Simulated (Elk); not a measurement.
# Compton profiles of ZnSe (F-43m)

```
Zn Se
1.0
     0.00000    2.83380    2.83380
     2.83380    0.00000    2.83380
     2.83380    2.83380    0.00000
Zn Se
1 1
Direct
  0.00000 0.00000 0.00000
  0.75000 0.75000 0.75000
```

Conventional cell: a = 5.668 Å, b = 5.668 Å, c = 5.668 Å, α = 90.00°, β = 90.00°, γ = 90.00°. Zn (atom 1) has 4 Se at 2.45 Å as nearest neighbours. Around Se (atom 2) lie 4 Zn at 2.45 Å.

Level of theory, where no other is named: PBEsol, all-electron APW+lo in Elk 11.2.3 with local patches, scalar-relativistic. k mesh 8×8×8, Fermi-Dirac smearing of 0.027 eV, RKmax 7.5. Cell and positions are as listed in the database, not relaxed.

The momentum density of the 34 electrons in bands (cores left out) is summed up to 8 bohr⁻¹ and integrated over planes: J(p) = ∬ ρ(p) d²p⊥, in electrons a cell per bohr⁻¹, impulse approximation, no correlation correction.

Task: What are the directional profiles (Cartesian directions)?

Result: 

```tsv
p (bohr⁻¹)	J[100]	J[110]	J[111]
0.00	9.128	9.069	9.091
0.25	8.851	8.789	8.734
0.50	7.675	7.615	7.753
0.75	5.935	6.199	6.053
1.00	4.560	4.488	4.542
1.25	3.889	3.851	3.861
1.50	3.482	3.495	3.479
1.75	3.149	3.140	3.154
2.00	2.837	2.830	2.836
2.25	2.532	2.536	2.521
2.50	2.237	2.238	2.222
2.75	1.958	1.952	1.952
3.00	1.700	1.701	1.707
3.25	1.464	1.470	1.476
3.50	1.255	1.250	1.260
3.75	1.074	1.071	1.070
4.00	0.913	0.917	0.906
```

Task: How many electrons have |p| along the first direction under 4 bohr⁻¹, and how large is the anisotropy?

Result: Twice the area under J[100] is 28.81 (the cutoff trims the planes, and the coarse grid in p adds an error of a per cent or so) of 34; the rest lies at higher momentum, in the tails that orthogonality to the cores and any tightly bound shells give, or beyond the cutoff. Against J[100], the largest difference is J[110] − J[100] near p = 0.75, 0.264, or 2.9 % of J(0).

Known limits: this read-out of Elk was held against a second program or published values on a few crystals only; momentum cutoff trims the tails of tight shells.

Cost: the Elk run behind this (2 atoms in its input, one SCF iteration) needed 95 s of wall time on one thread of Arm Neoverse V1. The command was `OMP_NUM_THREADS=1 elk`. The host was shared, so the time is rough.
